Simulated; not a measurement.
Crystal: ScF3.

```
Sc F
1.0
     4.01245    0.00000    0.00000
     0.00000    4.01245    0.00000
     0.00000    0.00000    4.01245
Sc F
1 3
Direct
  0.00000 0.00000 0.00000
  0.00000 0.00000 0.50000
  0.00000 0.50000 0.00000
  0.50000 0.00000 0.00000
```

Base run:

- Program: an electronic-structure code
- Functional: PBEsol
- Potentials or basis: all-electron LAPW, scalar-relativistic
- Cutoff: 355 eV
- Density cutoff: 1421 eV
- Basis error allowed: 0.002 eV/atom
- k mesh: 7 × 7 × 7
- Occupations: fermi-dirac, width 0.05 eV
- Spin: no spin polarisation
- Hubbard terms: Sc d U = 4 eV

Its results: band gap on the k mesh 7.29 eV, indirect (least direct gap 7.82 eV); pressure 3.7 GPa.

Question: After a change of settings the same cell gave: band gap on the k mesh 7.58 eV, indirect (least direct gap 8.15 eV); pressure 7.2 GPa. Which change was it?
A. potentials or basis from all-electron LAPW, scalar-relativistic to all-electron LAPW, non-relativistic; hubbard terms from Sc d U = 4 eV to none
B. potentials or basis from all-electron LAPW, scalar-relativistic to all-electron LAPW, inner shells corrected to Dirac's equation; hubbard terms from Sc d U = 4 eV to none
C. functional from PBEsol to LDA; hubbard terms from Sc d U = 4 eV to none
D. hubbard terms from Sc d U = 4 eV to Sc d U = 8 eV

Answer: D.

Caveats: U is the effective U less J, on atomic orbitals that reach past the spheres; an odd mesh through Γ misses points on the zone boundary, where band edges often lie.

Not every run made on this cell is shown here.

Cost: 10 timed runs behind this (inputs of 4 atoms) needed 7 to 22 s of wall time each (median 20 s), on 2 threads of various Arm Neoverse and Intel Xeon processors. Among them: LDA band structure, 12 s; PBEsol single point, 13 s; PBEsol band structure (4 runs), 7 to 22 s each. Each time covers all that its run computed. The hosts were shared, so the times are rough. The program was a development build.
